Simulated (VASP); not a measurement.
# TiB (F-43m) in VASP: notebook

One crystal, TiB, is run at these levels: PBEsol; tasks: single point.

Program: VASP 6.6.1. These are calculated values, not measurements. Logs are shortened: lines on timing, memory, paths and dates and some standing lists are left out, and cuts for length are marked.

## 1. The crystal as given

The structure is cubic, space group F-43m (No. 216). The conventional cell has a = 4.202 Å, b = 4.202 Å, c = 4.202 Å, α = 90.00°, β = 90.00°, γ = 90.00°. Ti (site symmetry -43m) has 4 B at 1.82 Å as nearest neighbours. B (site symmetry -43m) has 4 Ti at 1.82 Å as nearest neighbours.

## 2. Single point, PBEsol

File INCAR:

```
SYSTEM = TiB
PREC = Accurate
ENCUT = 520
EDIFF = 1E-6
ISMEAR = 0
SIGMA = 0.15
LREAL = .FALSE.
LASPH = .TRUE.
NELM = 60
ALGO = Fast
ISIF = 2
LWAVE = .FALSE.
LCHARG = .FALSE.
GGA = PS
NBANDS = 14
```

File KPOINTS:

```
regular mesh
0
G
  20 20 20
  0 0 0
```

File POSCAR:

```
TiB
1.0
    0.0000000000      2.1010000000      2.1010000000
    2.1010000000      0.0000000000      2.1010000000
    2.1010000000      2.1010000000      0.0000000000
Ti B
1 1
Direct
    0.7500000000      0.7500000000      0.7500000000
    0.0000000000      0.0000000000      0.0000000000
```

Potentials or basis: VASP PAW PBE potentials, release 64 (Ti_sv, B).

The run is started by

```
$ cat potpaw_PBE.64/Ti_sv/POTCAR potpaw_PBE.64/B/POTCAR > POTCAR
$ mpirun -np 1 vasp_std > vasp.out
```

OUTCAR:

```text
SYSTEM = TiB
   PREC = Accurate
   ENCUT = 520
   EDIFF = 1E-6
   ISMEAR = 0
   LREAL = .FALSE.
   LASPH = .TRUE.
   NELM = 60
   ISIF = 2
   GGA = PS

 ion  position               nearest neighbor table
   1  0.750  0.750  0.750-   2 1.82   2 1.82   2 1.82   2 1.82
   2  0.000  0.000  0.000-   1 1.82   1 1.82   1 1.82   1 1.82

  LATTYP: Found a face centered cubic cell.
 ALAT       =     4.2020000000

  Lattice vectors:

 A1 = (   0.0000000000,   2.1010000000,   2.1010000000)
 A2 = (   2.1010000000,   0.0000000000,   2.1010000000)
 A3 = (   2.1010000000,   2.1010000000,   0.0000000000)

Analysis of symmetry for initial positions (statically):
=====================================================================
 Subroutine PRICEL returns:
 Original cell was already a primitive cell.

 Routine SETGRP: Setting up the symmetry group for a
 face centered cubic supercell.

 Subroutine GETGRP returns: Found 24 space group operations
 (whereof 24 operations were pure point group operations)
 out of a pool of 48 trial point group operations.

The static configuration has the point symmetry T_d .

Analysis of symmetry for dynamics (positions and initial velocities):
=====================================================================
 Subroutine PRICEL returns:
 Original cell was already a primitive cell.

 Routine SETGRP: Setting up the symmetry group for a
 face centered cubic supercell.

 Subroutine GETGRP returns: Found 24 space group operations
 (whereof 24 operations were pure point group operations)
 out of a pool of 48 trial point group operations.

The dynamic configuration has the point symmetry T_d .

 Subroutine INISYM returns: Found 24 space group operations
 (whereof 24 operations are pure point group operations),
 and found     1 'primitive' translations

----------------------------------------------------------------------------------------

                                     Primitive cell

  volume of cell :      18.5485

  direct lattice vectors                    reciprocal lattice vectors
     0.000000000  2.101000000  2.101000000    -0.237981913  0.237981913  0.237981913
     2.101000000  0.000000000  2.101000000     0.237981913 -0.237981913  0.237981913
     2.101000000  2.101000000  0.000000000     0.237981913  0.237981913 -0.237981913

  length of vectors
     2.971262695  2.971262695  2.971262695     0.412196765  0.412196765  0.412196765

  position of ions in fractional coordinates (direct lattice)
     0.750000000  0.750000000  0.750000000
     0.000000000  0.000000000  0.000000000

  ion indices of the primitive-cell ions
   primitive index   ion index
                 1           1
                 2           2

----------------------------------------------------------------------------------------

 KPOINTS: regular mesh

Automatic generation of k-mesh.
 Grid dimensions read from file:
 generate k-points for:   20   20   20

 Generating k-lattice:

  Cartesian coordinates                     Fractional coordinates (reciprocal lattice)
    -0.011899096  0.011899096  0.011899096     0.050000000  0.000000000  0.000000000
     0.011899096 -0.011899096  0.011899096     0.000000000  0.050000000  0.000000000
     0.011899096  0.011899096 -0.011899096     0.000000000  0.000000000  0.050000000

  Length of vectors
     0.020609838  0.020609838  0.020609838

  Shift w.r.t. Gamma in fractional coordinates (k-lattice)
     0.000000000  0.000000000  0.000000000

 Subroutine IBZKPT returns following result:
 ===========================================

 Found    256 irreducible k-points:

 Following reciprocal coordinates:
            Coordinates               Weight
  0.000000  0.000000  0.000000      1.000000
  0.050000  0.000000  0.000000      8.000000
  0.100000  0.000000  0.000000      8.000000
  0.150000  0.000000  0.000000      8.000000
  0.200000  0.000000  0.000000      8.000000
  0.250000  0.000000  0.000000      8.000000
[... 16 lines left out ...]
 -0.400000  0.050000  0.000000     24.000000
 -0.350000  0.050000  0.000000     24.000000
 [... further k-points ...]
   k-points           NKPTS =    256   k-points in BZ     NKDIM =    256   number of bands    NBANDS=     14
   number of dos      NEDOS =    301   number of ions     NIONS =      2
   total plane-waves  NPLWV =  13824
   dimension x,y,z NGX =    24 NGY =   24 NGZ =   24
   dimension x,y,z NGXF=    48 NGYF=   48 NGZF=   48
   ions per type =               1   1
   NGX,Y,Z   is equivalent  to a cutoff of  13.43, 13.43, 13.43 a.u.
   NGXF,Y,Z  is equivalent  to a cutoff of  26.86, 26.86, 26.86 a.u.
 SYSTEM =  TiB
   PREC   = accura    normal or accurate (medium, high low for compatibility)
   ISTART =      0    job   : 0-new  1-cont  2-samecut
   ICHARG =      2    charge: 1-file 2-atom 10-const
   ISPIN  =      1    spin polarized calculation?
   LNONCOLLINEAR =      F non collinear calculations
   LSORBIT =      F    spin-orbit coupling
   LASPH  =      T    aspherical Exc in radial PAW
   ENCUT  =  520.0 eV  38.22 Ry    6.18 a.u.   5.52  5.52  5.52*2*pi/ulx,y,z
   NELM   =     60;   NELMIN=  2; NELMDL= -5     # of ELM steps
   EDIFF  = 0.1E-05   stopping-criterion for ELM
   LREAL  =      F    real-space projection
   EDIFFG = 0.1E-04   stopping-criterion for IOM
   NSW    =      0    number of steps for IOM
   IBRION =     -1    ionic relax: 0-MD 1-quasi-New 2-CG
   NFREE  =      0    steps in history (QN), initial steepest desc. (CG)
   ISIF   =      2    stress and relaxation
   ISYM   =      2    0-nonsym 1-usesym 2-fastsym
   POTIM  = 0.5000    time-step for ionic-motion
   TEBEG  =    0.0;   TEEND  =   0.0 temperature during run
   PSTRESS=    0.0 pullay stress
   NELECT =      15.0000    total number of electrons
   NUPDOWN=      -1.0000    fix difference up-down
   EMIN   =  10.00;   EMAX   =-10.00  energy-range for DOS
   EFERMI =   0.00;   METHOD = LEGACY
   ISMEAR =     0;   SIGMA  =   0.15  broadening in eV -4-tet -1-fermi 0-gaus
   EFERMI_NEDOS =   21; number of points for ismear=-14 and -15
   IALGO  =     68    algorithm
   IMIX   =      4    mixing-type and parameters
     AMIX     =   0.40;   BMIX     =  1.00
     AMIX_MAG =   1.60;   BMIX_MAG =  1.00
  volume/ion in A,a.u.               =       9.27        62.59
  Fermi-wavevector in a.u.,A,eV,Ry     =   1.525232  2.882270 31.651671  2.326332
  Thomas-Fermi vector in A             =   2.633430
   LORBIT       =      0    0 simple, 1 ext, 2 COOP (PROOUT), +10 PAW based schemes
   GGA     = PS    functional components
   LHFCALC =     F    Hartree Fock is set to
   AEXX    =    0.0000 exact exchange contribution
   IVDW    =     0    specifies the selected vdW correction
   LEPSILON=     F    determine dielectric tensor
   LRPA    =     F    only Hartree local field effects (RPA)
 non-spin polarized calculation
 RMM-DIIS sequential band-by-band and
 Gauss-broadening in eV      SIGMA  =   0.15
  energy-cutoff  :      520.00
  volume of cell :       18.55
 maximum number of plane-waves:       531
 NGX is ok and might be reduce to    24
   NGX = 11   NGY = 11   NGZ = 11

 number of electron      14.9999998 magnetization

 Free energy of the ion-electron system (eV)
  ---------------------------------------------------
  ext. energy  EPLUGINS =         0.00000000
  ---------------------------------------------------
  free energy    TOTEN  =       -11.10240536 eV

  energy without entropy =      -11.09376782  energy(sigma->0) =      -11.09808659

 E-fermi :   9.1830     XC(G=0): -12.9091

 val. band max:        9.1692268927   @ k =  -0.4500   0.2500   0.0000
 cond. band min:       9.1928409665   @ k =   0.4000   0.3500   0.0500
 fundamental gap:      0.0236140738
 Fermi energy:         9.1830436858

 k-point     1 :       0.0000    0.0000    0.0000
  band No.  band energies     occupation
      1     -45.4444      2.00000
      2     -21.6433      2.00000
      3     -21.6433      2.00000
      4     -21.6433      2.00000
      5       0.1770      2.00000
      6       7.2585      2.00000
      7       7.2585      2.00000
      8       7.2585      2.00000
      9      12.4424      0.00000
     10      12.4424      0.00000
     11      21.4674      0.00000
     12      21.9693      0.00000
     13      21.9693      0.00000
     14      21.9693      0.00000

 k-point     2 :       0.0500    0.0000    0.0000
  band No.  band energies     occupation
      1     -45.4415      2.00000
      2     -21.6637      2.00000
      3     -21.6462      2.00000
      4     -21.6462      2.00000
      5       0.2486      2.00000
      6       7.2285      2.00000
      7       7.2906      2.00000
      8       7.2906      2.00000
      9      12.4109      0.00000
     10      12.4109      0.00000
     11      21.4974      0.00000
     12      21.8881      0.00000
     13      21.9914      0.00000
     14      21.9914      0.00000

 k-point     3 :       0.1000    0.0000    0.0000
  band No.  band energies     occupation
      1     -45.4332      2.00000
      2     -21.7225      2.00000
      3     -21.6547      2.00000
      4     -21.6547      2.00000
      5       0.4592      2.00000
      6       7.1441      2.00000
      7       7.3815      2.00000
      8       7.3815      2.00000
      9      12.3311      0.00000
     10      12.3311      0.00000
     11      21.2381      0.00000
     12      22.0173      0.00000
     13      22.0302      0.00000
     14      22.0302      0.00000
[... 324 lines left out ...]
 k-point    23 :      -0.4000    0.0500    0.0000
  band No.  band energies     occupation
      1     -45.3323      2.00000
      2     -22.3801      2.00000
      3     -21.7722      2.00000
      4     -21.7509      2.00000
      5       3.3907      2.00000
      6       6.6329      2.00000
      7       7.9168      2.00000
      8       7.9993      2.00000
      9      12.8783      0.00000
     10      13.3010      0.00000
     11      15.5863      0.00000
     12      19.4616      0.00000
     13      19.9037      0.00000
     14      21.6784      0.00000

 k-point    24 :      -0.3500    0.0500    0.0000
  band No.  band energies     occupation
      1     -45.3440      2.00000
      2     -22.3063      2.00000
      3     -21.7633      2.00000
      4     -21.7365      2.00000
      5       3.0158      2.00000
      6       6.6018      2.00000
      7       7.9148      2.00000
      8       7.9885      2.00000
      9      12.5115      0.00000
     10      13.0467      0.00000
     11      16.3643      0.00000
     12      19.9172      0.00000
     13      20.5063      0.00000
     14      21.9657      0.00000

 [... further k-points ...]

------------------------ aborting loop because EDIFF is reached ----------------------------------------

  FORCE on cell =-STRESS in cart. coord.  units (eV):
  Direction    XX          YY          ZZ          XY          YZ          ZX
  --------------------------------------------------------------------------------------
  -------------------------------------------------------------------------------------
  Total       12.9858405     12.9858405     12.9858405      0.0000000      0.0000000      0.0000000
  in kB     1121.6890822   1121.6890822   1121.6890822      0.0000000      0.0000000      0.0000000
  external PRESSURE =    1121.6890822 kB  Pullay stress =       0.0000000 kB

 VOLUME and BASIS-vectors are now :
 -----------------------------------------------------------------------------
  energy-cutoff  :      520.00
  volume of cell :       18.55
      direct lattice vectors                 reciprocal lattice vectors
     0.000000000  2.101000000  2.101000000    -0.237981913  0.237981913  0.237981913
     2.101000000  0.000000000  2.101000000     0.237981913 -0.237981913  0.237981913
     2.101000000  2.101000000  0.000000000     0.237981913  0.237981913 -0.237981913

 POSITION                                       TOTAL-FORCE (eV/Angst)
 -----------------------------------------------------------------------------------
      3.15150      3.15150      3.15150        -0.000000     -0.000000      0.000000
      0.00000      0.00000      0.00000         0.000000      0.000000     -0.000000
 -----------------------------------------------------------------------------------
    total drift:                                0.000001      0.000001      0.000001

  FREE ENERGIE OF THE ION-ELECTRON SYSTEM (eV)
  ---------------------------------------------------
  free  energy   TOTEN  =       -11.1024053623 eV

  energy  without entropy=      -11.0937678231  energy(sigma->0) =      -11.09808659
```

Wall time 75 s (1 thread of Intel Xeon Platinum 8375C at 2.90GHz (Ice Lake), shared host); peak memory 0.19 GiB.

Results:

| Item | Value |
| --- | --- |
| Free energy | -11.1024 eV |
| Pressure | 112.2 GPa |
| Band gap on the k mesh | none (metal or under the smearing width) |

Levels at points of the mesh, in eV from the Fermi level:
```
           k point  band 6  band 7  band 8  band 9  band 10  band 11
(0.00, 0.00, 0.00)   -1.92   -1.92   -1.92    3.26     3.26    12.28
(0.50, 0.00, 0.00)   -2.48   -1.24   -1.24    4.18     4.18     5.93
(0.50, 0.50, 0.00)   -4.23    1.05    1.92    1.92     4.73     6.13
```

Caveat: the pressure on the cell as given is tens of GPa; the PAW data sets were made with another functional, which shifts forces and pressure a little.

## 3. Single point, PBEsol

File INCAR:

```
  ALGO = Fast
  EDIFF = 1E-6
  ENCUT = 520
  GGA = PS
  ISIF = 2
  ISMEAR = 0
  LASPH = True
  LCHARG = False
  LREAL = False
  LWAVE = False
  NBANDS = 14
  NELM = 60
  PREC = Accurate
  SIGMA = 0.15
```

File KPOINTS:

```
k-points
0
Gamma
  22 22 22
```

POSCAR is that of step 2.

Potentials or basis: VASP PAW PBE potentials, release 64 (Ti_sv, B).

The run is started by

```
$ cat potpaw_PBE.64/Ti_sv/POTCAR potpaw_PBE.64/B/POTCAR > POTCAR
$ mpirun -np 1 vasp_std > vasp.out
```

Run time: 1.7 min. Hardware: 1 thread of Intel Xeon Platinum 8375C at 2.90GHz (Ice Lake), shared host; peak memory 0.21 GiB.

It converged, with:

| Quantity | Value |
| --- | --- |
| Free energy | -11.1008 eV |
| Pressure | 112.2 GPa |
| Band gap on the k mesh | none (metal or under the smearing width) |

Levels at points of the mesh, in eV from the Fermi level:
```
           k point  band 6  band 7  band 8  band 9  band 10  band 11
(0.00, 0.00, 0.00)   -1.94   -1.94   -1.94    3.25     3.25    12.27
(0.50, 0.00, 0.00)   -2.49   -1.25   -1.25    4.17     4.17     5.92
(0.50, 0.50, 0.00)   -4.24    1.04    1.91    1.91     4.72     6.12
```

Caveat: the pressure on the cell as given is tens of GPa; the PAW data sets were made with another functional, which shifts forces and pressure a little.
